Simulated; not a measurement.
Run this with the program, Python API and show what comes out.

Script `plan_csv2o5.py`:
```python
"""What the engine would do for CsV2O5, without solving."""

import dft as az


def main() -> None:
    csv2o5 = (
        az.Lattice.from_parameters(5.88977, 5.88977, 5.626428, alpha=90.0, beta=90.0, gamma=120.0)
        .atom("Cs", (0.0, 0.0, 0.8863))
        .atom("V", (1 / 3, 2 / 3, 0.4007))
        .atom("V", (2 / 3, 1 / 3, 0.4007))
        .atom("O", (0.5, 0.0, 0.5149))
        .atom("O", (0.0, 0.5, 0.5149))
        .atom("O", (1 / 3, 2 / 3, 0.1074))
        .atom("O", (2 / 3, 1 / 3, 0.1074))
        .atom("O", (0.5, 0.5, 0.5149))
        .moments(V=1.0)
    )

    setup = csv2o5.calculation()
    setup = setup.kpoints(5, 5, 4, center="gamma")
    setup = setup.basis(16 * az.Ha)
    setup = setup.occupations("Marzari-Vanderbilt")
    setup = setup.spin("collinear")
    setup = setup.functional("PBE")
    session = setup.session()
    print("features:", ", ".join(session.active_features))
    print("SCF threshold (eV):", session.dr2_threshold)
    planned = session.plan(dry_run=True)
    told = planned.describe()
    for name in ("ecut_ev", "ecutrho_ev", "n_bands", "nominal_top_band", "n_pw_range", "fft_dense", "fft_smooth", "n_sym_ops", "cell_volume_ang3"):
        print(f"{name:18s} {told[name]}")
    print("irreducible k-points and weights")
    for k, weight in zip(told.kpoints_frac, told.kweights):
        print(f"  {k[0]:8.4f} {k[1]:8.4f} {k[2]:8.4f}  {weight:.5f}")


if __name__ == "__main__":
    main()
```

```console
$ python plan_csv2o5.py
features: AnyPaw, Paw, PbeFamilyXc, FractionalOccupations, ColdSmearing, CollinearSpin
SCF threshold (eV): 1e-07
ecut_ev            435.382179935808
ecutrho_ev         1741.528719743232
n_bands            42
nominal_top_band   33
n_pw_range         [3457, 3500]
fft_dense          [45, 45, 40]
fft_smooth         [45, 45, 40]
n_sym_ops          12
cell_volume_ang3   169.0285510270634
irreducible k-points and weights
    0.0000   0.0000   0.0000  0.01000
    0.0000   0.0000   0.2500  0.02000
    0.0000   0.0000  -0.5000  0.01000
    0.0000   0.2000   0.0000  0.06000
    0.0000   0.2000   0.2500  0.12000
    0.0000   0.2000  -0.5000  0.06000
    0.0000   0.4000   0.0000  0.06000
    0.0000   0.4000   0.2500  0.12000
    0.0000   0.4000  -0.5000  0.06000
    0.2000   0.2000   0.0000  0.06000
    0.2000   0.2000   0.2500  0.12000
    0.2000   0.2000  -0.5000  0.06000
    0.2000   0.4000   0.0000  0.06000
    0.2000   0.4000   0.2500  0.12000
    0.2000   0.4000  -0.5000  0.06000
```

The structure comes from a database and needn't be a stable phase.

Timing: the run behind this (8 atoms in its input) took 1.2 s (wall time) on one thread of Intel Xeon Platinum 8259CL (Skylake/Cascade Lake). The host was shared, and the program was a development build.
